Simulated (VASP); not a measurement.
A run of VASP 6.6.1 is set up as follows.

File INCAR:

```
PREC = Accurate ; ENCUT = 520
EDIFF = 1E-7 ; ISMEAR = 0
SIGMA = 0.02 ; LREAL = F
LASPH = T ; NELM = 100
ALGO = Normal ; ISIF = 3
LWAVE = F ; LCHARG = F
GGA = PS ; IBRION = 2
NSW = 80 ; EDIFFG = -0.002
AMIX = 0.2
```

File KPOINTS:

```
regular mesh
0
Gamma
  10 10 10
```

The input POSCAR:

```
SnAs
1.0
    0.0000000000      2.8405000000      2.8405000000
    2.8405000000      0.0000000000      2.8405000000
    2.8405000000      2.8405000000      0.0000000000
Sn As
1 1
Direct
    0.0000000000      0.0000000000      0.0000000000
    0.5000000000      0.5000000000      0.5000000000
```

Potentials or basis: VASP PAW PBE potentials, release 64 (Sn_d, As).

Command:

```bash
$ cat potpaw_PBE.64/Sn_d/POTCAR potpaw_PBE.64/As/POTCAR > POTCAR
$ mpirun -np 1 vasp_std > vasp.out
```

Task: What does it give for the space group after relaxing (to 0.05 Å)?

Result: Fm-3m (No. 225).

Task: What does it give for the band gap on the k mesh?

Result: None (metal or under the smearing width).

Final structure:
```
Sn As
1.0
     0.00000    2.85846    2.85846
     2.85846    0.00000    2.85846
     2.85846    2.85846    0.00000
Sn As
1 1
Direct
  0.00000 0.00000 0.00000
  0.50000 0.50000 0.50000
```

 Zero-point motion and thermal expansion aren't in these numbers.

Run time: the PBEsol cell relaxation behind this (2 atoms in its input) took 68 s (wall time) on one MPI rank of Intel Xeon Platinum 8259CL (Skylake/Cascade Lake). The host was shared with other jobs.
